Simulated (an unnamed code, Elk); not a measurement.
Do two all-electron codes agree on Re?

```
Re
1.0
     1.38392    0.79901    6.69861
    -1.38392    0.79901    6.69861
     0.00000   -1.59802    6.69861
Re
3
Direct
  0.00000 0.00000 0.00000
  0.22217 0.22217 0.22217
  0.77783 0.77783 0.77783
```

Atom numbers follow the list: Re1, Re2, Re3.

Structure from Materials Project entry mp-975065 (possibly hypothetical), not relaxed further.

Spin polarisation is left out, and whether a magnetic state lies lower isn't shown here.

No spin–orbit coupling, which matters for the heavy atoms here.

Levels of theory: DFT, PBE, all-electron LAPW, scalar-relativistic (unnamed code); DFT, PBE, all-electron APW+lo, Dirac cores, scalar-relativistic bands (Elk 11.2.3 with local patches).

For LAPW: a Γ-centred 15×15×15 k mesh, Fermi–Dirac smearing of 0.05 eV, basis error target 0.5 meV/atom, no spin polarisation. Elk uses a Γ-centred 12×12×12 k mesh, Fermi–Dirac smearing of 0.0272 eV, R·Kmax = 8 on the mean sphere radius, lmax = 10.

Levels are in eV from the Fermi level of each run, named by the unnamed code's filling and matched by band index.

Problem. Give the gap or its absence and band levels at some symmetry points as each program finds them.

Solution. Gap: none: with an odd electron count and no spin polarisation the bands can't all be full, a metal in this set-up (spin order or a larger cell could open a gap).
```
                                           quantity  unnamed    Elk  difference
third level below zero at S0 (0.338, -0.338, 0.000)  -2.191  -2.190      +0.001
  highest filled level at S0 (0.338, -0.338, 0.000)  -0.145  -0.141      +0.004
    lowest empty level at S0 (0.338, -0.338, 0.000)   0.250   0.257      +0.007
     third empty level at S0 (0.338, -0.338, 0.000)   3.081   3.093      +0.012
  third level below zero at L (0.500, 0.000, 0.000)  -2.014  -2.011      +0.003
    highest filled level at L (0.500, 0.000, 0.000)  -0.297  -0.294      +0.003
      lowest empty level at L (0.500, 0.000, 0.000)   1.770   1.769      -0.001
       third empty level at L (0.500, 0.000, 0.000)   1.919   1.927      +0.008
  third level below zero at F (0.500, 0.000, 0.500)  -0.977  -0.974      +0.003
    highest filled level at F (0.500, 0.000, 0.500)  -0.646  -0.646       0.000
      lowest empty level at F (0.500, 0.000, 0.500)   1.475   1.476      +0.001
       third empty level at F (0.500, 0.000, 0.500)   4.034   4.043      +0.009
```

Problem. How closely do the listed levels (all under 8 eV) agree, and where least?

Solution. On average within 4 meV; the largest difference is 12 meV, for the third empty level at S0 (0.338, -0.338, 0.000). Mesh, smearing or basis can differ between the runs, so the differences give a measure of numerical error and don't rank the programs.

Wall times with 3 atoms in the input: unnamed code, 8 min on one thread of Intel Xeon Platinum 8375C (Ice Lake). The hosts were shared with other jobs. The unnamed code was a development build.
